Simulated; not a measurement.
A trial structure of Zr3O was built thus: random cell by space group and Wyckoff sites (P4/mmm, No. 123). Lengths were set from tabulated atomic sizes, so they are only a guess.

Space group P4/mmm (No. 123). a = 3.514 Å, b = 3.514 Å, c = 5.464 Å, α = 90.00°, β = 90.00°, γ = 90.00°
```tsv
atom	site	symmetry	x	y	z
Zr	1d	4/mmm	0.5000	0.5000	0.5000
Zr	2g	4mm	0.0000	0.0000	0.6677
O	1a	4/mmm	0.0000	0.0000	0.0000
```

Level of theory: DFT PBE, scalar-relativistic, plane waves, PAW. Cutoff 420 eV, Gaussian smearing, Γ-centred meshes. Cell and atoms relax first on a coarse mesh and then on a finer one. In between, the cell is made exact in the group found at 0.06 Å. In metals the finer mesh still leaves noise of several meV/atom or more. The steps can't lower the symmetry of their start. No spin polarisation in the relaxation; trial moments died out in a coarse test.

A guess keeps its type if space group and coordination stay and the shape of the cell changes little (axis ratios within about 15 %, angles within 6°); the volume may change.

**Question.** Will the relaxed cell still be of the starting type?

**Answer.** It doesn't keep its type. The symmetry stays P4/mmm (No. 123). The volume per atom grows by 32.1 %, from 16.9 to 22.3 Å³. The shortest distance goes from 1.82 Å (Zr–O) to 1.95 Å (Zr–O). The ratio c/a of the conventional cell changes by a factor of 1.64. Counting neighbours within 15 % of an atom's shortest distance, the start has O 2, Zr 2/8 and the end O 2, Zr 1/12. In detail, at the end Zr on a site of symmetry 4/mmm has 12 Zr at 3.20–3.27 Å; Zr on a site of symmetry 4mm has 1 O at 1.95 Å and 8 Zr at 3.20–3.27 Å; O is surrounded by 2 Zr at 1.95 Å.

```cif
data_structure
_symmetry_space_group_name_H-M 'P4/mmm'
_symmetry_Int_Tables_number 123
_cell_length_a 3.2698
_cell_length_b 3.2698
_cell_length_c 8.3404
_cell_angle_alpha 90.000
_cell_angle_beta 90.000
_cell_angle_gamma 90.000
_cell_volume 89.17
loop_
_atom_site_label
_atom_site_type_symbol
_atom_site_symmetry_multiplicity
_atom_site_Wyckoff_symbol
_atom_site_fract_x
_atom_site_fract_y
_atom_site_fract_z
_atom_site_occupancy
Zr1 Zr 1 d 0.50000 0.50000 0.50000 1
Zr2 Zr 2 g 0.00000 0.00000 0.76602 1
O1 O 1 a 0.00000 0.00000 0.00000 1
```

The last run used a 14×14×6 mesh (in the run's order of axes) for its 4-atom cell and Gaussian smearing of 0.10 eV. Symmetry constrained the relaxation, so the result can be a saddle point. Another cell of Zr3O relaxed alike, in P6_322 (a cell as deposited in COD), lies 0.45 eV/atom lower, so this cell isn't the stable form at this level.

In counts of neighbours, a slash parts the counts of unlike sites.

Wall times, where recorded: PBE single point (2 runs, 4 atoms), 3.1 to 10 s each; PBE cell relaxation (3 runs, 4 to 8 atoms), 73 s to 4.5 min each. They ran on one thread of Arm Neoverse V2. Launch command: `dft run input.yaml --threads 1 --pin off --max-ram 2560MiB --backend cpu --events-out ev --progress --plain --runs-dir out`. The times give a sense of scale, and aren't a controlled comparison. The hosts were shared, so the times are rough. The program was a development build.
